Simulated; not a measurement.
**SrZn2Sb2: the cell at several levels of theory**

The task here is to estimate one member of a computed series from the others.

Program: an electronic-structure code. PAW datasets, plane waves, zero pressure. (Simulation; spin polarisation is off.)

## The system as given

It is trigonal, P-3m1 (No. 164); a = 4.500 Å, c = 7.716 Å in the conventional setting, 27.06 Å³ an atom. Near Sr stand 6 Sb at 3.32 Å; near Zn stand 4 Sb at 2.71–2.80 Å; near Sb stand 4 Zn at 2.71–2.80 Å and 3 Sr at 3.32 Å.

The structure in full:

Space group P-3m1 (No. 164). a = 4.500 Å, b = 4.500 Å, c = 7.716 Å, α = 90.00°, β = 90.00°, γ = 120.00°
| atom | site | symmetry | x | y | z |
| --- | --- | --- | --- | --- | --- |
| Sr | 1a | -3m. | 0.0000 | 0.0000 | 0.0000 |
| Zn | 2d | 3m. | 0.3333 | 0.6667 | 0.6311 |
| Sb | 2d | 3m. | 0.3333 | 0.6667 | 0.2688 |

The first run:

Contents of input.yaml:

```yaml
crystal:
  lattice:
    - [4.5, 0.0, 0.0]
    - [-2.25, 3.897114317, 0.0]
    - [0.0, 0.0, 7.716]
  atoms:
    - { symbol: Sr, position: [0.0, 0.0, 0.0] }
    - { symbol: Zn, position: [0.3333333333, 0.6666666667, 0.6311] }
    - { symbol: Zn, position: [0.6666666667, 0.3333333333, 0.3689] }
    - { symbol: Sb, position: [0.3333333333, 0.6666666667, 0.2688] }
    - { symbol: Sb, position: [0.6666666667, 0.3333333333, 0.7312] }
kpoints:
  mp_grid: { grid: [6, 6, 4] }
hamiltonian:
  xc: pbe
scf:
  occupations: { method: fermi_dirac, width: 0.02 }
relax:
  f_tol: 0.005
  cell: {}
```

Among the steps run: Relaxation with PBE; Relaxing with r2SCAN; Relaxation with PBEsol; LDA: cell and atoms.

One of the session's tables, all rows but one given; the rest of the session is left out.

```
 level  a (Å)  c (Å)  volume (Å³/atom)
   PBE  4.569  7.723            27.923
r2SCAN  4.518  7.706            27.247
PBEsol  4.487  7.572            26.410
   LDA      ?      ?                 ?
```

**Question.** Estimate the row for LDA.

**Answer.** a (Å): 4.434; c (Å): 7.468; volume (Å³/atom): 25.432. In the column «a (Å)» it is the lowest.

From the start to the first minimum the volume moved by +3.2 %. LDA gives the smallest cell and PBE the largest; they differ by 9.8 % in volume, a mean of 3.2 % in length.

Caveats from the session: Warnings in the runs' records: band table not solved further.
